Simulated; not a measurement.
**What a change of settings does to a run on NaH**

The cell is COD entry 9008680, as deposited and not checked against the literature; nothing was relaxed. The listed cell was then made from it by scaling, straining or moving an atom.

First run: DFT, PBEsol, all-electron LAPW, scalar-relativistic.

Command: `dft run input.yaml --threads 1 --pin off --max-ram 2048MiB --backend cpu --events-out ev --progress --plain --runs-dir out` The run took 1.9 s on 1 thread of Intel(R) Xeon(R) Platinum 8488C (Sapphire Rapids), with other jobs on the host, peak memory 0.25 GiB.

```yaml
crystal:
  lattice:
    - [0.0, 2.4721089453, 2.4721089453]
    - [2.4721089453, 0.0, 2.4721089453]
    - [2.4721089453, 2.4721089453, 0.0]
  atoms:
    - { symbol: Na, position: [0.0, 0.0, 0.0] }
    - { symbol: H, position: [0.5, 0.5, 0.5] }
kpoints:
  mp_grid: { grid: [9, 9, 9] }
scf:
  occupations: { method: fermi_dirac, width: 0.03 }
hamiltonian:
  xc: pbesol
  pseudopotentials: { kind: all_electron, lapw: { basis_error: 0.001 } }
output:
  forces: true
  stress: true
  eigenvalues: true
```

Result: converged; pressure -1.89 GPa; gap on the k mesh 3.76 eV (the mesh can miss the band edges); 6 SCF iterations.

The input is then changed:

```diff
@@ -8,5 +8,5 @@
     - { symbol: H, position: [0.5, 0.5, 0.5] }
 kpoints:
-  mp_grid: { grid: [9, 9, 9] }
+  mp_grid: { grid: [3, 3, 3] }
 scf:
   occupations: { method: fermi_dirac, width: 0.03 }
```

(1) Predict the outcome of the changed run.

Results:

(1) It converged; energy at zero smearing -7.3 meV/atom from the first run; pressure -1.96 GPa; gap on the k mesh 5.50 eV (the mesh can miss the band edges); 6 SCF iterations.
